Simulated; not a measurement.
**Ta2Si: tests of the settings**

An exercise on one series of results from a longer session: the logs are not shown, and one member is left open.

Method: DFT PBEsol, scalar-relativistic, plane waves, PAW for the base; runs at other levels say so in their headings and inputs.

1 further run of the same task is left out (set aside as unsound or not needed). Runs told in other sessions of the task aren't counted.

## Starting point

Symmetry: I4/mcm, No. 140, tetragonal system. Conventional cell: a = 6.176 Å, b = 6.176 Å, c = 5.047 Å, α = 90.00°, β = 90.00°, γ = 90.00°. Ta (site symmetry m2m) has 4 Si at 2.63 Å and 3 Ta at 2.86 to 2.94 Å in its first shell of neighbours. Si (site symmetry 422) has 2 Si at 2.52 Å and 8 Ta at 2.63 Å in its first shell of neighbours.

As a file:

```xyz
6
Lattice="-3.0878 3.0878 2.5236 3.0878 -3.0878 2.5236 3.0878 3.0878 -2.5236" Properties=species:S:1:pos:R:3 pbc="T T T"
Ta    2.0775    1.0103    2.5236
Ta   -1.0103    2.0775    2.5236
Ta    1.0103    2.0775    0.0000
Ta    4.0980    1.0103    0.0000
Si    0.0000    0.0000    1.2618
Si    0.0000    0.0000    3.7855
```

The structure comes from the Materials Project (structure only); it is used as listed.

## The base input

Input file input.yaml:

```yaml
crystal:
  lattice:
    - [-3.0877629443, 3.0877629443, 2.5236412193]
    - [3.0877629443, -3.0877629443, 2.5236412193]
    - [3.0877629443, 3.0877629443, -2.5236412193]
  atoms:
    - { symbol: Ta, position: [0.66359321, 0.83640679, 0.5] }
    - { symbol: Ta, position: [0.83640679, 0.33640679, 0.17281358] }
    - { symbol: Ta, position: [0.33640679, 0.16359321, 0.5] }
    - { symbol: Ta, position: [0.16359321, 0.66359321, 0.82718642] }
    - { symbol: Si, position: [0.25, 0.25, 0.0] }
    - { symbol: Si, position: [0.75, 0.75, 0.0] }
basis:
  ecutwfc: 420
kpoints:
  mp_grid: { grid: [10, 10, 10] }
hamiltonian:
  xc: pbesol
scf:
  occupations: { method: gaussian, width: 0.1 }
output:
  forces: true
  stress: true
  eigenvalues: true
  populations: true
```

Its results, from an earlier run: -6745.4343 eV/atom at zero smearing, pressure -3.11 GPa, largest force 0.060 eV/Å, no gap on the mesh, in 6 SCF cycles and 36 s.

The first run:

Input file input.yaml:

```yaml
crystal:
  lattice:
    - [-3.0877629443, 3.0877629443, 2.5236412193]
    - [3.0877629443, -3.0877629443, 2.5236412193]
    - [3.0877629443, 3.0877629443, -2.5236412193]
  atoms:
    - { symbol: Ta, position: [0.66359321, 0.83640679, 0.5] }
    - { symbol: Ta, position: [0.83640679, 0.33640679, 0.17281358] }
    - { symbol: Ta, position: [0.33640679, 0.16359321, 0.5] }
    - { symbol: Ta, position: [0.16359321, 0.66359321, 0.82718642] }
    - { symbol: Si, position: [0.25, 0.25, 0.0] }
    - { symbol: Si, position: [0.75, 0.75, 0.0] }
basis:
  ecutwfc: 420
kpoints:
  mp_grid: { grid: [10, 10, 10] }
hamiltonian:
  xc: lda
scf:
  occupations: { method: gaussian, width: 0.1 }
output:
  forces: true
  stress: true
  eigenvalues: true
relax:
  adjacent_minimum: "off"
  f_tol: 0.01
  max_steps: 60
  cell: { stress_tol: 0.05 }
```

Run with:

```bash
> dft run input.yaml --threads 1 --pin off --max-ram 2560MiB --backend cpu --events-out ev --progress --plain --runs-dir out
```

Among the steps run: Relaxing with functional LDA; Relaxation, functional: PBEsol; Relaxation, functional: PBE; Relaxing with functional r2SCAN.

One table of the session follows, with a row left open; its other results are not shown here.

It belongs to the step «The sweep of the functional of a full relaxation side by side». 

| functional | a (Å) | c (Å) | volume (Å³/atom) |
| --- | --- | --- | --- |
| LDA | 6.093 | 5.009 | 15.50 |
| PBEsol | 6.137 | 5.040 | 15.82 |
| PBE | ? | ? | ? |
| r2SCAN | 6.168 | 5.049 | 16.01 |

Q: Estimate the row for PBE from the others.

**Answer.** a (Å): 6.193; c (Å): 5.083; volume (Å³/atom): 16.24. In the column «a (Å)» it is the highest.

Wall time of the runs with 6 atoms in the input, where recorded: PBEsol single point, 15 s; PBEsol cell relaxation, 2.9 min; PBE cell relaxation, 3.7 min; LDA cell relaxation, 4.6 min; r2SCAN cell relaxation, 4.8 min. They ran on one thread of AMD EPYC 7R43 (Zen 3) or Intel Xeon at 2.5 GHz (Skylake/Cascade Lake). This isn't a like-for-like benchmark. The hosts were shared, and the program was a development build.
